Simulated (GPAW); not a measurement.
Crystal: SrC2.

```
Sr C
1.0
     2.51733    1.45338    2.30666
    -2.51733    1.45338    2.30666
     0.00000   -2.90676    2.30666
Sr C
1 2
Direct
  0.00000 0.00000 0.00000
  0.40844 0.40844 0.40844
  0.59156 0.59156 0.59156
```

The cell comes from a database or a generator and needn't be the stable form of this composition.

- Program: GPAW 26.7.0
- Task: single point
- Functional: PBE
- Potentials or basis: GPAW PAW data sets (gpaw-data 1.2.1)
- Cutoff: 800 eV
- Basis: pw
- k mesh: 7 × 7 × 7
- Occupations: fermi-dirac, width 0.05 eV
- Spin: no spin polarisation

On this cell: pressure -0.3 GPa; largest force 0.117 eV/Å; band gap on the k mesh 1.85 eV, indirect (least direct gap 2.58 eV).

The same run follows on a disturbed copy (atoms moved at random, drawn with an rms of 0.05 Å):

```
Sr C
1.0
     2.51733    1.45338    2.30666
    -2.51733    1.45338    2.30666
     0.00000   -2.90676    2.30666
Sr C
1 2
Direct
  0.00003 0.00690 0.00859
  0.41761 0.41417 0.41801
  0.60337 0.59920 0.58909
```

**Question.** What does the disturbed cell give?

**Answer.** The energy moves by +3.8 meV/atom; pressure 1.2 GPa; largest force 1.172 eV/Å; band gap on the k mesh 1.85 eV, indirect (least direct gap 2.63 eV).

Forces on the atoms (eV/Å):
```
Sr   0.028  0.036  0.036
C   -0.012  0.031 -1.172
C   -0.016 -0.067  1.136
```

Stress tensor (GPa, compression positive):
```
-0.01  0.03  0.01
 0.03 -0.55  0.52
 0.01  0.52  4.30
```

Caveats: an odd mesh through Γ misses points on the zone boundary, where band edges often lie.

Of two timed runs behind this (PBE single point; inputs of 3 atoms), the shorter took 32 s of wall time and the longer 2.1 min, on one thread of Arm Neoverse V1. The hosts were shared with other jobs, which can slow a run.
